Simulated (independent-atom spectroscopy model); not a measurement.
## Ion backscattering of CsAgCl₂

Material: CsAgCl₂, density 4.337 g/cm³ (from a cell in the Crystallography Open Database). Simulated ion backscattering from a thin film (Rutherford cross sections with L'Ecuyer screening, mean atomic weights, no energy loss or resonances); ideal resolution, and atoms about as light as the ion give no peak.

Conditions: 2 MeV ⁴He ions, scattering angle 170°.

| energy (keV) | assignment | relative intensity | kinematic factor | cross section (b/sr) |
| --- | --- | --- | --- | --- |
| 1275 | Cl | 18.8 | 0.6375 | 0.370 |
| 1726 | Ag | 73.1 | 0.8630 | 2.87 |
| 1775 | Cs | 100.0 | 0.8873 | 3.93 |
